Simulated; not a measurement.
Relaxed bulk AlGaP2:

```
Al Ga P
1.0
     3.89608    0.00000    0.00000
     0.00000    3.89608    0.00000
     0.00000    0.00000    5.50200
Al Ga P
1 1 2
Direct
  0.50000 0.50000 0.50000
  0.00000 0.00000 0.00000
  0.00000 0.50000 0.25116
  0.50000 0.00000 0.74884
```

Miller indices refer to the conventional cell of P-4m2 (No. 115), a = 3.896 Å, b = 3.896 Å, c = 5.502 Å, α = 90.00°, β = 90.00°, γ = 90.00°. The bulk's gap is 1.63 eV.

The (100) slab of 6 planes, 9.7 Å thick with 15 Å of vacuum as cut; outer planes GaP (top) and AlP (bottom).

The calculation used an electronic-structure code, DFT PBE, scalar-relativistic, plane waves, PAW. Cutoff 420 eV; k points 7×5×1 on the computed 12-atom cell (Γ-centred); Gaussian smearing, width 0.05 eV; no spin polarisation. The cell repeats along c with a dipole correction in the vacuum.

Results for the relaxed slab:

For the relaxed slab, the surface energy (mean of both faces) is 0.83 J/m², the gap of the slab on the mesh is 1.27 eV and the bulk valence band top under the vacuum level is 5.51 eV (top), 5.40 eV (bottom). The bulk conduction band bottom under the vacuum level is 3.88 eV (top), 3.77 eV (bottom) and the dipole of the slab along +c, per cell is -0.01 e·Å.

Relaxation lowers the energy by 0.510 J/m² a face; the largest move is 0.539 Å.

```
plane (bottom to top) atoms spacing to next, bulk (Å) relaxed (Å) change (%) rumpling (Å)
                    1    AlP                      1.948        1.797        -7.8         0.638
                    2    GaP                      1.948        1.985        +1.9         0.109
                    3    AlP                      1.948        1.948         0.0         0.070
                    4    GaP                      1.948        1.982        +1.7         0.073
                    5    AlP                      1.948        1.785        -8.4         0.119
                    6    GaP                                                             0.645
```

An odd mesh misses points on the zone edge, so a gap read on it can be too wide.

Wall time of the runs, where recorded: PBE cell relaxation (4 atoms), 13 s on one thread of AMD EPYC 9R45 (Zen 5); PBE single point (12 atoms), 73 s on one thread of Intel Xeon at 2.5 GHz (Skylake/Cascade Lake); PBE relaxation (12 atoms), 7.2 min on one thread of Intel Xeon at 2.5 GHz (Skylake/Cascade Lake). Launch command: `dft run input.yaml --threads 1 --pin off --max-ram 2560MiB --backend cpu --events-out ev --progress --plain --runs-dir out`. The times give a sense of scale, and aren't a controlled comparison. The hosts were shared, so the times are rough. The program was a development build.
